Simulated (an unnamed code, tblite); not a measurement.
CdHClO: GFN1-xTB, run from Python

These are simulated results from tblite 0.8.0, not measurements. The cell began as a measured structure and was relaxed with r2SCAN+rVV10 in plane waves (unnamed code). All runs are without spin polarisation.

It is hexagonal, P6_3mc (No. 186); conventional cell a = 3.673 Å, c = 10.084 Å, 14.73 Å³ an atom. Cd has 3 O at 2.26 Å and 3 Cl at 2.72 Å; H has 1 O at 0.97 Å and 3 Cl at 2.65 Å; Cl has 3 H at 2.65 Å and 3 Cd at 2.72 Å; O has 1 H at 0.97 Å and 3 Cd at 2.26 Å.

tblite solves periodic systems at the zone centre alone, so the script builds a cluster of 3×3×1 conventional cells (72 atoms), which folds in a coarse mesh of k points.

Input script:

```python
import json
from ase import Atoms
from ase.build import make_supercell
from ase.units import Bohr, GPa, Hartree
from tblite.interface import Calculator

atoms = Atoms(['Cd', 'Cd', 'H', 'H', 'Cl', 'Cl', 'O', 'O'],
              cell=[[3.67338837, 0.0, 0.0], [-1.83669418, 3.18124765, 0.0], [0.0, 0.0, 10.08354787]],
              scaled_positions=[[0.333333333, 0.666666667, 0.009610145], [0.666666667, 0.333333333, 0.509610145], [0.0, 0.0, 0.183081346], [0.0, 0.0, 0.683081346], [0.333333333, 0.666666667, 0.340748703], [0.666666667, 0.333333333, 0.840748703], [0.0, 0.0, 0.086969806], [0.0, 0.0, 0.586969806]],
              pbc=True)
cluster = make_supercell(atoms, [[3, 0, 0], [0, 3, 0], [0, 0, 1]])
calc = Calculator('GFN1-xTB', cluster.numbers, cluster.positions / Bohr, lattice=cluster.cell[:] / Bohr, periodic=cluster.pbc)
calc.set('temperature', 0.02 / Hartree)
calc.set('max-iter', 150)
res = calc.singlepoint()
levels = res.get('orbital-energies') * Hartree
nv = round(res.get('orbital-occupations').sum() / 2)
cells = len(cluster) // len(atoms)
out = {'energy_per_cell': res.get('energy') * Hartree / cells, 'homo': levels[nv - 1], 'lumo': levels[nv],
       'stress': (-res.get('virial') * Hartree / cluster.get_volume() / GPa).tolist(), 'charges': res.get('charges')[:len(atoms)].tolist(), 'electrons': 2 * nv / cells}
json.dump(out, open('results.json', 'w'))
for key, value in out.items():
    print(key, value)
```

Command: `python run.py`.

What it printed:

```
------------------------------------------------------------
  cycle        total energy    energy error   density error
------------------------------------------------------------
      1     -176.2764772381  -1.7628301E+02   7.4077499E-01
      2     -171.8405830954   4.4358941E+00   4.7003064E-01
      3     -179.6818452914  -7.8412622E+00   4.1383111E-01
      4     -186.5026047152  -6.8207594E+00   3.5846112E-02
      5     -186.5107890249  -8.1843097E-03   2.0514083E-02
      6     -186.5104113537   3.7767124E-04   4.7005088E-03
      7     -186.5081896502   2.2217035E-03   7.7618197E-03
      8     -186.5116235448  -3.4338946E-03   5.6637727E-04
      9     -186.5116248900  -1.3451170E-06   2.6898826E-04
     10     -186.5116260879  -1.1979160E-06   1.2564528E-04
     11     -186.5116266277  -5.3982171E-07   1.0443800E-05
------------------------------------------------------------

energy_per_cell -563.9155411331989
homo -15.733515424330069
lumo -14.381274720852149
stress [[1.7116846767472873, -0.0004273834878271711, 2.026088781106905e-06], [-0.000427383487827007, 1.7111911803778828, -2.638147568833423e-06], [2.026088781050112e-06, -2.6381475688118103e-06, -1.6425202654949624]]
charges [0.3114957951126728, 0.3115196366253191, 0.3555603669342232, 0.35555799691725315, -0.15133533572975433, -0.15131866129553348, -0.5157369356662078, -0.5157390713949992]
electrons 32.0
```

The cycle table is in hartree for the whole cluster, and the lines after it are in eV (the energy for one cell). The printed stress is in GPa and positive in compression, and the pressure is its mean diagonal.

GFN1-xTB gives a gap of 1.35 eV. On the same cell, plane-wave PBE (unnamed code, 12×12×4 k points and the special points) gives a gap of 2.56 eV and r2SCAN a gap of 3.15 eV; on shared hosts these took about 26 and 55 core-seconds on the 8-atom cell. Semilocal gaps usually lie below measured ones. xTB was fitted to molecules, so gaps, charges and pressures of solids can be far off, and the gap also depends on the size of the cluster.

The same script was run on cells scaled at fixed shape and fractional coordinates:

| volume (Å³/atom) | energy (meV/atom) | pressure (GPa, positive in compression) | gap (eV) |
| --- | --- | --- | --- |
| 12.96 | 50.7 | 9.48 | 1.74 |
| 13.85 | 13.2 | 4.37 | 1.53 |
| 14.73 | 0.0 | 0.59 | 1.35 |
| 15.61 | 4.9 | -2.24 | 1.21 |
| 16.50 | 23.4 | -4.36 | 1.08 |

A Birch-Murnaghan fit puts the minimum at 14.89 Å³/atom, 1.1 % above the given cell, with a bulk modulus of 52 GPa at fixed shape.

xTB was fitted mostly to molecules, and a small cluster samples few k points, so gaps, pressures and kinks along a curve can be far from a solid's.

Spin-orbit coupling is left out.
